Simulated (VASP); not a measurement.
# KBr (Fm-3m) in VASP: notebook

Aim: see how the results for KBr move with the level of theory and the settings. Levels: PBE, PBEsol, HSE06. Tasks: elastic constants, phonon dispersion, band structure.

Program: VASP 6.6.1. These are calculated values, not measurements. Logs are shortened: lines on timing, memory, paths and dates and some standing lists are left out, and cuts for length are marked.

### Step 1. The structure

It takes space group Fm-3m (No. 225, cubic). The conventional cell has a = 6.710 Å, b = 6.710 Å, c = 6.710 Å, α = 90.00°, β = 90.00°, γ = 90.00°. Around K (site symmetry m-3m) lie 6 Br at 3.35 Å. Br (site symmetry m-3m) is surrounded by 6 K at 3.35 Å.

### Step 2. Elastic constants, PBE

POSCAR

```
KBr
1.0
   -0.0000000000      3.3548133360      3.3548133360
    3.3548133360      0.0000000000      3.3548133360
    3.3548133360      3.3548133360      0.0000000000
  K               Br
     1     1
Direct
     0.0000000000000000    0.0000000000000000    0.0000000000000000
     0.5000000000000000    0.5000000000000000    0.5000000000000000
```

INCAR.step1

```
PREC = Accurate
ENCUT = 600
EDIFF = 1E-8
ISMEAR = 0
SIGMA = 0.03
LREAL = F
LASPH = T
NELM = 80
ALGO = Normal
ISIF = 3
LWAVE = F
LCHARG = F
GGA = PE
IBRION = 2
NSW = 40
EDIFFG = -0.002
```

INCAR.step2

```
PREC = Accurate
ENCUT = 600
EDIFF = 1E-8
ISMEAR = 0
SIGMA = 0.03
LREAL = F
LASPH = T
NELM = 80
ALGO = Normal
ISIF = 3
LWAVE = F
LCHARG = F
GGA = PE
IBRION = 6
NFREE = 2
POTIM = 0.015
NSW = 1
```

KPOINTS

```
Automatic mesh
0
Gamma
  8 8 8
```

Potentials or basis: VASP PAW PBE potentials, release 64 (K_sv, Br).

The run is started by

```console
$ cat potpaw_PBE.64/K_sv/POTCAR potpaw_PBE.64/Br/POTCAR > POTCAR
$ cp INCAR.step1 INCAR
$ mpirun -np 1 vasp_std > vasp.out
$ cp CONTCAR POSCAR
$ cp INCAR.step2 INCAR
$ mpirun -np 1 vasp_std > vasp.out
```

OUTCAR:

```text
PREC = Accurate
   ENCUT = 600
   EDIFF = 1E-8
   ISMEAR = 0
   LREAL = F
   LASPH = T
   NELM = 80
   ISIF = 3
   GGA = PE
   IBRION = 6
   NFREE = 2
   POTIM = 0.015
   NSW = 1

 ion  position               nearest neighbor table
   1  0.000  0.000  0.000-
   2  0.500  0.500  0.500-

  LATTYP: Found a face centered cubic cell.
 ALAT       =     6.7105743244

  Lattice vectors:

 A1 = (   0.0000000000,   3.3552871622,   3.3552871622)
 A2 = (   3.3552871622,   0.0000000000,   3.3552871622)
 A3 = (   3.3552871622,   3.3552871622,   0.0000000000)

Analysis of symmetry for initial positions (statically):
=====================================================================
 Subroutine PRICEL returns:
 Original cell was already a primitive cell.

 Routine SETGRP: Setting up the symmetry group for a
 face centered cubic supercell.

 Subroutine GETGRP returns: Found 48 space group operations
 (whereof 48 operations were pure point group operations)
 out of a pool of 48 trial point group operations.

The static configuration has the point symmetry O_h .

Analysis of symmetry for dynamics (positions and initial velocities):
=====================================================================
 Subroutine PRICEL returns:
 Original cell was already a primitive cell.

 Routine SETGRP: Setting up the symmetry group for a
 face centered cubic supercell.

 Subroutine GETGRP returns: Found 48 space group operations
 (whereof 48 operations were pure point group operations)
 out of a pool of 48 trial point group operations.

The dynamic configuration has the point symmetry O_h .

 Subroutine INISYM returns: Found 48 space group operations
 (whereof 48 operations are pure point group operations),
 and found     1 'primitive' translations

----------------------------------------------------------------------------------------

                                     Primitive cell

  volume of cell :      75.5473

  direct lattice vectors                    reciprocal lattice vectors
     0.000000000  3.355287162  3.355287162    -0.149018542  0.149018542  0.149018542
     3.355287162  0.000000000  3.355287162     0.149018542 -0.149018542  0.149018542
     3.355287162  3.355287162  0.000000000     0.149018542  0.149018542 -0.149018542

  length of vectors
     4.745092610  4.745092610  4.745092610     0.258107686  0.258107686  0.258107686

  position of ions in fractional coordinates (direct lattice)
     0.000000000  0.000000000  0.000000000
     0.500000000  0.500000000  0.500000000

  ion indices of the primitive-cell ions
   primitive index   ion index
                 1           1
                 2           2

----------------------------------------------------------------------------------------

 KPOINTS: Automatic mesh

Automatic generation of k-mesh.
 Grid dimensions read from file:
 generate k-points for:    8    8    8

 Generating k-lattice:

  Cartesian coordinates                     Fractional coordinates (reciprocal lattice)
    -0.018627318  0.018627318  0.018627318     0.125000000  0.000000000  0.000000000
     0.018627318 -0.018627318  0.018627318     0.000000000  0.125000000  0.000000000
     0.018627318  0.018627318 -0.018627318     0.000000000  0.000000000  0.125000000

  Length of vectors
     0.032263461  0.032263461  0.032263461

  Shift w.r.t. Gamma in fractional coordinates (k-lattice)
     0.000000000  0.000000000  0.000000000

 Subroutine IBZKPT returns following result:
 ===========================================

 Found     29 irreducible k-points:

 Following reciprocal coordinates:
[... 61 lines left out ...]
   IALGO  =     38    algorithm
   IMIX   =      4    mixing-type and parameters
     AMIX     =   0.40;   BMIX     =  1.00
     AMIX_MAG =   1.60;   BMIX_MAG =  1.00
  volume/ion in A,a.u.               =      37.77       254.91
  Fermi-wavevector in a.u.,A,eV,Ry     =   0.975832  1.844055 12.956126  0.952248
  Thomas-Fermi vector in A             =   2.106403
   LORBIT       =      0    0 simple, 1 ext, 2 COOP (PROOUT), +10 PAW based schemes
   GGA     = PE    functional components
   LHFCALC =     F    Hartree Fock is set to
   AEXX    =    0.0000 exact exchange contribution
   IVDW    =     0    specifies the selected vdW correction
   LEPSILON=     F    determine dielectric tensor
   LRPA    =     F    only Hartree local field effects (RPA)
 finite differences with symmetry
 non-spin polarized calculation
 Gauss-broadening in eV      SIGMA  =   0.03
  energy-cutoff  :      600.00
  volume of cell :       75.55
 maximum number of plane-waves:      2565
 NGX is ok and might be reduce to    40
   NGX = 19   NGY = 19   NGZ = 19

--------------------------------------- Ionic step        1  -------------------------------------------

 number of electron      15.9999999 magnetization

 Free energy of the ion-electron system (eV)
  ---------------------------------------------------
  ext. energy  EPLUGINS =         0.00000000
  ---------------------------------------------------
  free energy    TOTEN  =        -6.22372835 eV

  energy without entropy =       -6.22372835  energy(sigma->0) =       -6.22372835

------------------------ aborting loop because EDIFF is reached ----------------------------------------

  FORCE on cell =-STRESS in cart. coord.  units (eV):
  Direction    XX          YY          ZZ          XY          YZ          ZX
  --------------------------------------------------------------------------------------
  -------------------------------------------------------------------------------------
  Total        0.0030616      0.0030616      0.0030616     -0.0000000      0.0000000     -0.0000000
  in kB        0.0649288      0.0649288      0.0649288     -0.0000000      0.0000000     -0.0000000
  external PRESSURE =       0.0649288 kB  Pullay stress =       0.0000000 kB
[... 89 lines left out ...]
  FREE ENERGIE OF THE ION-ELECTRON SYSTEM (eV)
  ---------------------------------------------------
  free  energy   TOTEN  =        -6.2219493703 eV

  energy  without entropy=       -6.2219493703  energy(sigma->0) =       -6.22194937

[... ionic steps 4 to 14 ...]

--------------------------------------- Ionic step       15  -------------------------------------------

 number of electron      15.9999999 magnetization

------------------------ aborting loop because EDIFF is reached ----------------------------------------
[... 67 lines left out ...]
--------------------------------------- Ionic step       17  -------------------------------------------

 number of electron      15.9999999 magnetization

 Free energy of the ion-electron system (eV)
  ---------------------------------------------------
  ext. energy  EPLUGINS =         0.00000000
  ---------------------------------------------------
  free energy    TOTEN  =        -6.22361950 eV

  energy without entropy =       -6.22361950  energy(sigma->0) =       -6.22361950

 E-fermi :  -1.6927     XC(G=0):  -7.1736

 val. band max:       -1.9308014460   @ k =   0.0000   0.0000   0.0000
 cond. band min:       2.3732223134   @ k =   0.0000   0.0000   0.0000
 fundamental gap:      4.3040237593
 Fermi energy:        -1.6927247199

 k-point     1 :       0.0000    0.0000    0.0000
  band No.  band energies     occupation
      1     -29.8214      2.00000
      2     -14.1654      2.00000
      3     -13.2952      2.00000
      4     -13.2952      2.00000
      5     -13.2951      2.00000
      6      -1.9308      2.00000
      7      -1.9308      2.00000
      8      -1.9308      2.00000
      9       2.3732      0.00000
     10       5.6580      0.00000
     11       5.6581      0.00000
     12       5.6581      0.00000
[... 331 lines left out ...]
 k-point    24 :      -0.3750    0.2500    0.1250
  band No.  band energies     occupation
      1     -29.8165      2.00000
      2     -14.2588      2.00000
      3     -13.3233      2.00000
      4     -13.3114      2.00000
      5     -13.1414      2.00000
      6      -2.8173      2.00000
      7      -2.3573      2.00000
      8      -2.2529      2.00000
      9       4.9834      0.00000
     10       5.7617      0.00000
     11       6.7357      0.00000
     12       7.2288      0.00000

 [... further k-points ...]

------------------------ aborting loop because EDIFF is reached ----------------------------------------

  FORCE on cell =-STRESS in cart. coord.  units (eV):
  Direction    XX          YY          ZZ          XY          YZ          ZX
  --------------------------------------------------------------------------------------
  -------------------------------------------------------------------------------------
  Total        0.0049066      0.0031073      0.0031073      0.0000000      0.0000000      0.0000000
  in kB        0.1040581      0.0658973      0.0658973      0.0000000      0.0000000      0.0000000
  external PRESSURE =       0.0786176 kB  Pullay stress =       0.0000000 kB
[... 17 lines left out ...]
  FREE ENERGIE OF THE ION-ELECTRON SYSTEM (eV)
  ---------------------------------------------------
  free  energy   TOTEN  =        -6.2236195012 eV

  energy  without entropy=       -6.2236195012  energy(sigma->0) =       -6.22361950

 INTERNAL STRAIN TENSORS FROM STRAINED CELLS
 ============================================

 INTERNAL STRAIN TENSOR FOR ION    1 for displacements in x,y,z  (eV/Angst):
          X           Y           Z          XY          YZ          ZX
  --------------------------------------------------------------------------------
  x    -0.00000    -0.00000     0.00000     0.00000    -0.00000     0.00000
  y    -0.00000     0.00000    -0.00000     0.00000     0.00000    -0.00000
  z    -0.00000    -0.00000     0.00000    -0.00000     0.00000     0.00000

 INTERNAL STRAIN TENSORS FROM DISPLACED ATOMS
 ============================================

 INTERNAL STRAIN TENSOR FOR ION    1 for displacements in x,y,z  (eV/Angst):
          X           Y           Z          XY          YZ          ZX
  --------------------------------------------------------------------------------
  x     0.00000     0.00000     0.00000     0.00000     0.00000     0.00000
  y     0.00000     0.00000     0.00000     0.00000     0.00000     0.00000
  z     0.00000     0.00000     0.00000     0.00000     0.00000     0.00000

 INTERNAL STRAIN TENSOR FOR ION    2 for displacements in x,y,z  (eV/Angst):
          X           Y           Z          XY          YZ          ZX
  --------------------------------------------------------------------------------
  x     0.00000     0.00000     0.00000     0.00000     0.00000     0.00000
  y     0.00000     0.00000     0.00000     0.00000     0.00000     0.00000
  z     0.00000     0.00000     0.00000     0.00000     0.00000     0.00000

 Eigenvectors and eigenvalues of the dynamical matrix
 ----------------------------------------------------

   1 f  =    3.009041 THz    18.906365 2PiTHz  100.370818 cm-1    12.444390 meV
             X         Y         Z           dx          dy          dz
      0.000000  0.000000  0.000000     0.819324   -0.000000    0.000000
      3.355287  3.355287  3.355287    -0.573331    0.000000    0.000000
[... 21 lines left out ...]
   6 f/i=    0.000510 THz     0.003206 2PiTHz    0.017019 cm-1     0.002110 meV
             X         Y         Z           dx          dy          dz
      0.000000  0.000000  0.000000    -0.447832    0.357987    0.000000
      3.355287  3.355287  3.355287    -0.639979    0.511585    0.000000

--------------------------------------------------------------------------------------------------------

 ELASTIC MODULI CONTR FROM IONIC RELAXATION (kBar)
 Direction    XX          YY          ZZ          XY          YZ          ZX
 --------------------------------------------------------------------------------
 XX           0.0000      0.0000      0.0000      0.0000      0.0000      0.0000
 YY           0.0000      0.0000      0.0000      0.0000      0.0000      0.0000
 ZZ           0.0000      0.0000      0.0000      0.0000      0.0000      0.0000
 XY           0.0000      0.0000      0.0000      0.0000      0.0000      0.0000
 YZ           0.0000      0.0000      0.0000      0.0000      0.0000      0.0000
 ZX           0.0000      0.0000      0.0000      0.0000      0.0000      0.0000
 --------------------------------------------------------------------------------

 TOTAL ELASTIC MODULI (kBar)
 Direction    XX          YY          ZZ          XY          YZ          ZX
 --------------------------------------------------------------------------------
 XX         305.1033     50.5712     50.5712      0.0000      0.0000      0.0000
 YY          50.5712    305.1033     50.5712      0.0000      0.0000     -0.0000
 ZZ          50.5712     50.5712    305.1033      0.0000     -0.0000     -0.0000
 XY           0.0000      0.0000      0.0000     52.1102      0.0000      0.0000
 YZ           0.0000      0.0000     -0.0000      0.0000     52.1102      0.0000
 ZX           0.0000     -0.0000     -0.0000      0.0000      0.0000     52.1102
 --------------------------------------------------------------------------------
```

Wall time 14 min (1 thread of AMD EPYC 9R45 (Zen 5), shared host); peak memory 0.44 GiB.

Results:

```yaml
Elastic_constants_C11_C12_C44: 31, 5, 5 GPa
Voigt_bulk_modulus: 14 GPa
Highest_phonon_frequency_at_Γ_LO-TO_splitting_left_out: 100 cm⁻¹
```

Phonon frequencies in cm⁻¹ (negative: imaginary):
| q point | frequencies |
| --- | --- |
| (0.000, 0.000, 0.000) | 0 0 0 100 100 100 |

Elastic tensor in Voigt notation (GPa, in the Cartesian axes of the cell as first typed):
```
31  5  5  0  0  0
 5 31  5  0  0  0
 5  5 31  0  0  0
 0  0  0  5  0  0
 0  0  0  0  5  0
 0  0  0  0  0  5
```

Clamped-ion elastic tensor (GPa):
```
31  5  5  0  0  0
 5 31  5  0  0  0
 5  5 31  0  0  0
 0  0  0  5  0  0
 0  0  0  0  5  0
 0  0  0  0  0  5
```

(Continued in part 2 of 2.)
